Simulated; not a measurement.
**TiNb: equation of state with LDA**

Crystal: TiNb.

```
CELL_PARAMETERS angstrom
1.64100 -2.31805 0.00000
1.64100 2.31805 0.00000
0.00000 0.00000 4.64595
ATOMIC_POSITIONS crystal
Nb 0.00000 0.00000 0.00000
Ti 0.50000 0.50000 0.50000
```

The cell comes from a database or a generator and needn't be the stable form of this composition.

| Item | Value |
| --- | --- |
| Program | unnamed code |
| Task | equation of state |
| Functional | LDA |
| Potentials or basis | all-electron LAPW, scalar-relativistic |
| Basis error allowed | 0.001 eV/atom |
| k mesh | 10 × 10 × 6 |
| Occupations | fermi-dirac, width 0.05 eV |
| Spin | no spin polarisation |

```
Equilibrium volume                        : 16.41 Å³/atom (rough: see the caveat)
Bulk modulus at fixed shape and positions : 153 GPa (rough)
```

Energy against volume, from the lowest point:
```
volume (Å³/atom)  energy (meV/atom)
          16.612               0.00
          16.966               7.40
          17.319              21.06
          17.673              40.42
          18.026              64.95
          18.380              94.17
          18.733             127.66
```

All runs of the series together: 2.7 min on 1 thread of Intel(R) Xeon(R) Platinum 8375C CPU @ 2.90GHz (Ice Lake), with other jobs on the host.

Caveat: the minimum lies near or beyond the end of the volumes run; the cell was scaled at fixed shape and fractional positions, which overstates the stiffness of a crystal with free parameters, most of all of layers and chains.
